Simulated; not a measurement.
# Electric field gradients in Rb3HS2O8

The cell is a Materials Project structure (computed, not necessarily an observed phase), taken as it stands.

```
CELL_PARAMETERS angstrom
7.49986 -2.93949 0.00000
7.49986 2.93949 0.00000
-2.22489 0.00000 9.81371
ATOMIC_POSITIONS crystal
Rb 0.41689 0.96678 0.65224
Rb 0.03322 0.58311 0.84776
Rb 0.58311 0.03322 0.34776
Rb 0.96678 0.41689 0.15224
Rb 0.24696 0.75304 0.25000
Rb 0.75304 0.24696 0.75000
H 0.50000 0.50000 0.00000
H 0.50000 0.50000 0.50000
S 0.60231 0.16585 0.03543
S 0.83415 0.39769 0.46457
S 0.39769 0.83415 0.96457
S 0.16585 0.60231 0.53543
O 0.80400 0.94079 0.10261
O 0.05921 0.19600 0.39739
O 0.19600 0.05921 0.89739
O 0.94079 0.80400 0.60261
O 0.57603 0.11809 0.88811
O 0.88191 0.42397 0.61189
O 0.42397 0.88191 0.11189
O 0.11809 0.57603 0.38811
O 0.31172 0.66307 0.55588
O 0.33693 0.68828 0.94412
O 0.68828 0.33693 0.44412
O 0.66307 0.31172 0.05588
O 0.32140 0.37097 0.59593
O 0.62903 0.67860 0.90407
O 0.67860 0.62903 0.40407
O 0.37097 0.32140 0.09593
```

Atom numbers follow the list; atoms alike are taken as one site, whose name carries the number of the first.

All values are calculated (DFT, r2SCAN, plane waves and PAW, scalar-relativistic, 500 eV cutoff, Γ-centred 4×4×2 k-points, Fermi–Dirac smearing 0.02 eV), not measured.

C_Q = eQV_zz/h, which is 24.18 MHz for Q = 1 b and V_zz = 10²¹ V/m²; η = (V_xx − V_yy)/V_zz. Directions are in the Cartesian axes of the cell vectors above, for the atom listed; none is given where the gradient is under 0.02 or η is above 0.95.

**Question.** Which values are expected at the nuclei?

**Answer.** 

```tsv
site	first atom	first shell	V_zz (10²¹ V/m²)	η	direction of V_zz (x, y, z)
Rb1	1	10 O at 2.90–3.50 Å; also 3 S at 3.51–3.59 Å, 3 Rb at 3.75–3.86 Å, 1 O at 4.02 Å	2.59	0.38	0.86 -0.51 -0.03
Rb5	5	10 O at 2.84–3.17 Å	-3.82	0.05	0.93 0.00 0.36
H	7	2 O at 1.21 Å, angle 180°	-0.31	0.71	-0.20 0.50 0.84
S	9	4 O at 1.45–1.54 Å	3.60	0.15	0.98 0.10 0.18
O13	13	1 S at 1.45 Å; also 3 Rb at 2.84–3.06 Å	12.66	0.04	0.25 0.86 -0.45
O17	17	1 S at 1.46 Å; also 4 Rb at 2.93–3.03 Å	12.81	0.04	0.15 0.04 0.99
O21	21	1 H at 1.21 Å, 1 S at 1.54 Å, angle 109°; also 3 Rb at 3.06–3.17 Å	13.50	0.56	0.95 -0.32 0.03
O25	25	1 S at 1.46 Å; also 4 Rb at 2.90–3.09 Å	12.77	0.05	0.48 0.78 -0.40
```

At O13, O17 and O25 V_zz points along its bond to S (within 2°) in each case. At O21 V_zz points along the longer of its two bonds, to S (within 11°).

The largest force is 0.5 eV/Å, so the atoms aren't at the calculated equilibrium and relaxing them would move these values. Without spin–orbit coupling (the program notes it for Rb) the gradients can shift by some per cent, and by up to a factor of two, as the program warns.

The run took 2.3 min of wall time (2.3 min of CPU time) and 2.1 GiB at its peak, on 1 thread of Arm Neoverse V2 (aarch64; 8 cores open to the job, memory cap 2.5 GiB, no GPU), a shared host with a load of 0.7 a core.
